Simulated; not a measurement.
Runs of the program on TaN. It takes space group Fm-3m (No. 225, cubic). The conventional cell has a = 4.423 Å, b = 4.423 Å, c = 4.423 Å, α = 90.00°, β = 90.00°, γ = 90.00°. Ta (site symmetry m-3m) is surrounded by 6 N at 2.21 Å. N (site symmetry m-3m) has 6 Ta at 2.21 Å as nearest neighbours. The cell comes from a database or a generator and needn't be the stable form of this composition.

```tsv
task	level	potentials or basis	spin	U	cell	k mesh	gap on the mesh (eV)	pressure (GPa)
density of states	PBEsol+U	all-electron LAPW, scalar-relativistic	off	Ta d U = 8 eV	as given	10 × 10 × 10	none	-2.4
density of states	PBEsol	all-electron LAPW, scalar-relativistic	off	-	as given	10 × 10 × 10	none	-10.7
band structure	PBEsol	all-electron LAPW, scalar-relativistic	off	-	as given	8 × 8 × 8	-	-10.4
band structure	r2SCAN	all-electron LAPW, scalar-relativistic	off	-	as given	10 × 10 × 10	-	-6.1
band structure	PBEsol	all-electron LAPW, relativistic spinors	SOC, no magnetisation	-	as given	8 × 8 × 8	-	-10.4
band structure	PBEsol	all-electron LAPW, scalar-relativistic	off	-	strain_z = 0	10 × 10 × 10	-	-10.7
band structure	PBEsol	all-electron LAPW, scalar-relativistic	off	-	as given	10 × 10 × 10	-	-10.7
density of states	PBEsol+U	all-electron LAPW, scalar-relativistic	off	Ta d U = 4 eV	as given	10 × 10 × 10	none	(a)
```

Alike in all rows: cutoff (eV) 355; smearing fermi-dirac 0.05 eV; basis error allowed 0.001 eV/atom.

**Question.** Fill in the values left out.

**Answer.** (a) -7.0.

Caveats: spin-orbit coupling is left out, which moves the levels of the heavy elements (some runs); U is the effective U less J, on atomic orbitals that reach past the spheres (some runs); U without spin polarisation on a metal has little footing (some runs); the k mesh is thin for a metal, which can move the energy by tens of meV per atom (some runs).

A k mesh can miss the band edges, and rows without SOC leave out spin-orbit coupling on Ta.

A gap of «none» marks a metal or a gap under the smearing width.

Runs at the PBE level aren't shown here.

Run times: 8 timed runs behind this (inputs of 2 atoms) took 12 s to 1.9 min of wall time each (median 17 s), on one thread of Arm Neoverse V1 or Arm Neoverse V2. For example: PBEsol band structure (3 runs), 15 to 17 s each; r2SCAN band structure, 21 s; PBEsol band structure with spin-orbit coupling, 1.9 min. Launch command: `dft run input.yaml --threads 1 --pin off --max-ram 3072MiB --backend cpu --events-out ev --progress --plain --runs-dir out`. This isn't a like-for-like benchmark. The hosts were shared with other jobs. The program was a development build.
